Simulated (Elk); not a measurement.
Li2Se:

```xyz
3
Lattice="0.0000 3.0025 3.0025 3.0025 0.0000 3.0025 3.0025 3.0025 0.0000" Properties=species:S:1:pos:R:3 pbc="T T T"
Se    0.0000    0.0000    0.0000
Li    4.5038    4.5038    4.5038
Li    1.5012    1.5012    1.5012
```

Base run:

```yaml
Program: Elk 11.2.3 (patched build)
Functional: TB-mBJ
Potentials_or_basis: APW+lo
rgkmax: 8
k_mesh: 8 × 8 × 8
Occupations: fermi-dirac, width 0.05 eV
Spin: no spin polarisation
```

Its results: band gap on the k mesh 4.13 eV, indirect (least direct gap 4.72 eV).

Question: The run is repeated on the same cell with these changes: functional from TB-mBJ to PBEsol. What comes out?

Answer: Band gap on the k mesh 2.85 eV, indirect (least direct gap 3.24 eV).

Caveats: this is a model potential without an energy functional, so only levels have meaning (some runs).

Wall times with 3 atoms in the input: PBEsol band structure, 8.8 s; TB-mBJ band structure, 31 s. They ran on 8 threads of Arm Neoverse V2. The times give a sense of scale, and aren't a controlled comparison. The hosts were shared, so the times are rough.
